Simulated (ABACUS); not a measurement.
# K2S: single point with PBEsol

Crystal: K2S.

```
CELL_PARAMETERS angstrom
0.00000 3.70694 3.70694
3.70694 0.00000 3.70694
3.70694 3.70694 0.00000
ATOMIC_POSITIONS crystal
K 0.25000 0.25000 0.25000
K 0.75000 0.75000 0.75000
S 0.00000 0.00000 0.00000
```

The cell is a database's computed one.

```yaml
Program: ABACUS 3.10.1
Task: single point
Functional: PBEsol
Potentials_or_basis: PseudoDojo NC SR 0.4.1 PBEsol standard
Cutoff: 1007 eV
Density_cutoff: 4027 eV
Basis: plane waves
k_mesh: 6 × 6 × 6
Occupations: fermi-dirac, width 0.05 eV
Spin: no spin polarisation
Radial_cutoff_of_the_potentials_pseudo_rcut: 7 bohr
SCF_threshold_on_the_density: 1e-08
Max_SCF_steps: 100
Eigensolver: dav
Mixing: broyden
Mixing_share: 0.7
Symmetry_key: 1
Bands: 16
```

```json
{"Pressure": "-0.6 GPa", "Band gap on the k mesh": "2.27 eV, indirect (least direct gap 2.47 eV)"}
```

Levels at points of the mesh, in eV from the valence-band top:
```tsv
k point	band 9	band 10	band 11	band 12	band 13	band 14	band 15	band 16
(0.00, 0.00, 0.00)	-9.59	-0.20	-0.20	-0.20	2.27	5.42	5.42	7.43
(0.50, 0.50, 0.50)	-9.38	-0.63	-0.07	-0.07	4.62	4.92	5.76	5.76
(0.50, 0.50, 0.00)	-9.34	-0.76	0.00	0.00	3.42	5.22	6.53	6.57
```

It took 11 s on 4 MPI ranks on Intel(R) Xeon(R) 6975P-C (Granite Rapids), on a shared host, peak memory 0.56 GiB a rank.

A k mesh can miss the band edges. Expect the measured gap to be larger: semilocal functionals such as PBEsol lack the derivative discontinuity.
